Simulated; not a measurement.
What does this script print? It uses the Python package of the program (0.2.0).

The script, `plan_yal3.py`:
```python
import warnings

import dft as az

warnings.simplefilter("ignore", az.DeckWarning)

system = (
    az.Lattice.of([4.240031, 0.0, 0.0], [0.0, 4.240031, 0.0], [0.0, 0.0, 4.240031])
    .atom("Y", [0.0, 0.0, 0.0])
    .atom("Al", [0.0, 0.5, 0.5])
    .atom("Al", [0.5, 0.5, 0.0])
    .atom("Al", [0.5, 0.0, 0.5])
)

job = (
    system.calculation()
    .functional("PBEsol")
    .pseudopotentials("paw")
    .kpoints(6, 6, 6)
    .occupations("fermi_dirac", width=0.05)
)
session = job.session()
print("features:", ", ".join(session.active_features))
print("SCF threshold (eV):", session.dr2_threshold)
planned = session.plan(dry_run=True)
told = planned.describe()
for name in ("ecut_ev", "ecutrho_ev", "n_bands", "nominal_top_band", "n_pw_range", "fft_dense", "fft_smooth", "n_sym_ops", "cell_volume_ang3"):
    print(f"{name:18s} {told[name]}")
print("irreducible k-points and weights")
for k, weight in zip(told.kpoints_frac, told.kweights):
    print(f"  {k[0]:8.4f} {k[1]:8.4f} {k[2]:8.4f}  {weight:.5f}")
```

Running `python plan_yal3.py` prints:
```text
features: AnyPaw, Paw, PbeFamilyXc, FractionalOccupations
SCF threshold (eV): 1e-07
ecut_ev            420.0
ecutrho_ev         1680.0
n_bands            14
nominal_top_band   10
n_pw_range         [1462, 1503]
fft_dense          [30, 30, 30]
fft_smooth         [30, 30, 30]
n_sym_ops          48
cell_volume_ang3   76.22669592902396
irreducible k-points and weights
    0.0000   0.0000   0.0000  0.00463
    0.0000   0.0000   0.1667  0.02778
    0.0000   0.0000   0.3333  0.02778
    0.0000   0.0000  -0.5000  0.01389
    0.0000   0.1667   0.1667  0.05556
    0.0000   0.1667   0.3333  0.11111
    0.0000   0.1667  -0.5000  0.05556
    0.0000   0.3333   0.3333  0.05556
    0.0000   0.3333  -0.5000  0.05556
    0.0000  -0.5000  -0.5000  0.01389
    0.1667   0.1667   0.1667  0.03704
    0.1667   0.1667   0.3333  0.11111
    0.1667   0.1667  -0.5000  0.05556
    0.1667   0.3333   0.3333  0.11111
    0.1667   0.3333  -0.5000  0.11111
    0.1667  -0.5000  -0.5000  0.02778
    0.3333   0.3333   0.3333  0.03704
    0.3333   0.3333  -0.5000  0.05556
    0.3333  -0.5000  -0.5000  0.02778
   -0.5000  -0.5000  -0.5000  0.00463
```

The structure comes from a database and needn't be a stable phase.

Time and hardware: the run behind this (4 atoms in its input) took 0.7 s of wall time on one thread of Arm Neoverse V1. The host was shared, and the program was a development build.
